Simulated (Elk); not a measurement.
An Elk run on ZnPt with settings drawn from a wide range, so not all are converged; totals and levels move with the basis, and no second program has checked them. These are results of DFT, AM05, all-electron APW+lo, Dirac cores, scalar-relativistic bands (Elk 11.2.3 with local patches), not measurements. Elk's input is in atomic units.

Command: `OMP_NUM_THREADS=1 elk` The run took 71 s on 1 thread of Arm Neoverse N1 (shared host), peak memory 0.08 GiB.

```
tasks
  0
  110
  115
  21

xctype
  30

rgkmax
  6.5

gmaxvr
  12

lmaxapw
  9

lmaxo
  8

lmaxi
  3

nrmtscf
  2.5

nempty
  12

epspot
  1e-05

epsengy
  0.0001

maxscl
  60

swidth
  0.002

stype
  3

lradstp
  4

mixtype
  3

hmaxvr
  6

tforce
  .false.

sppath
  './'

avec
  5.41217562093 0.00000000000 0.00000000000
  0.00000000000 5.41217562093 0.00000000000
  0.00000000000 0.00000000000 6.63293869744

atoms
  2
  'Zn.in'
  1
  0.500000000000 0.500000000000 0.500000000000   0.000 0.000 0.000
  'Pt.in'
  1
  0.000000000000 0.000000000000 0.000000000000   0.000 0.000 0.000

ngridk
  9 9 8

plot1d
  9 30
  0.0000000000 0.0000000000 0.0000000000
  0.0000000000 0.5000000000 0.0000000000
  0.5000000000 0.5000000000 0.0000000000
  0.0000000000 0.0000000000 0.0000000000
  0.0000000000 0.0000000000 0.5000000000
  0.0000000000 0.5000000000 0.5000000000
  0.5000000000 0.5000000000 0.5000000000
  0.0000000000 0.0000000000 0.5000000000
  0.0000000000 0.5000000000 0.0000000000
```

Muffin-tin radii in the species files: Pt 2.49, Zn 2.14 bohr.

The cell comes from COD entry 1522602, which wasn't checked; take it as a given geometry.

No spin–orbit coupling, which matters for the heavy atoms here.

Q: What does the run give?

A: It converged; total energy -20230.3918 Ha, charge error 0.0010 e; sphere charges Zn1 28.41, Pt2 76.47 e; gap none; Zn1 core levels 1s 9502.7, 2s 1152.5, 2p1/2 1015.2, 2p3/2 991.4, 3s 125.2 eV below the Fermi level; 14 SCF iterations.
